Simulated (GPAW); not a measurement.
The system is CdSe (Cadmoselite).

```
Cd Se
1.0
     4.30000    0.00000    0.00000
    -2.15000    3.72391    0.00000
     0.00000    0.00000    7.02000
Cd Se
2 2
Cartesian
  2.1500 1.2413 3.5100
  0.0000 2.4826 0.0000
  2.1500 1.2413 6.2127
  0.0000 2.4826 2.7027
```

* Program: GPAW 26.7.0
* Task: relaxation of cell and atoms
* Functional: PBEsol
* Potentials or basis: PAW data sets generated in the run's folder for this functional
* Cutoff: 600 eV
* Basis: pw
* k mesh: 5 × 5 × 3
* Occupations: fermi-dirac, width 0.05 eV
* Spin: no spin polarisation

At the start: pressure 0.0 GPa; volume 28.10 Å³/atom.

Question: How do energy, volume and symmetry change on relaxing?

Answer: Over 15 steps the energy falls by 4.7 meV/atom and the volume is 28.06 Å³/atom (-0.2 %); space group P6_3mc (No. 186, to 0.05 Å).

The path:
```tsv
step	energy change (eV)	largest force (eV/Å)	pressure (GPa)	volume (Å³)
1	0.0000	0.2690	0.00	112.41
2	-0.0034	0.2455	-0.02	112.41
3	-0.0091	0.1989	-0.05	112.41
4	-0.0148	0.1299	-0.07	112.40
5	-0.0181	0.0420	-0.08	112.37
6	-0.0176	0.0572	-0.05	112.31
7	-0.0176	0.0553	-0.05	112.31
8	-0.0177	0.0513	-0.04	112.30
9	-0.0179	0.0457	-0.04	112.30
10	-0.0180	0.0384	-0.04	112.29
11	-0.0182	0.0299	-0.04	112.28
12	-0.0184	0.0203	-0.03	112.27
13	-0.0185	0.0101	-0.03	112.26
14	-0.0186	0.0014	-0.02	112.25
15	-0.0186	0.0134	-0.01	112.23
```

Final structure:
```yaml
crystal:
  lattice:
    - [4.30600, 0.00000, 0.00000]
    - [-2.15300, 3.72910, 0.00000]
    - [0.00000, 0.00000, 6.98924]
  atoms:
    - { symbol: Cd, position: [0.66667, 0.33333, 0.50391] }
    - { symbol: Cd, position: [0.33333, 0.66667, 0.00391] }
    - { symbol: Se, position: [0.66667, 0.33333, 0.88109] }
    - { symbol: Se, position: [0.33333, 0.66667, 0.38109] }
```

Caveat: the real-space grid changes only in steps as the cell moves.

Run time: the PBEsol cell relaxation behind this (4 atoms in its input) needed 5.8 min of wall time on one thread of Arm Neoverse V1. The host was shared with other jobs, which can slow a run.
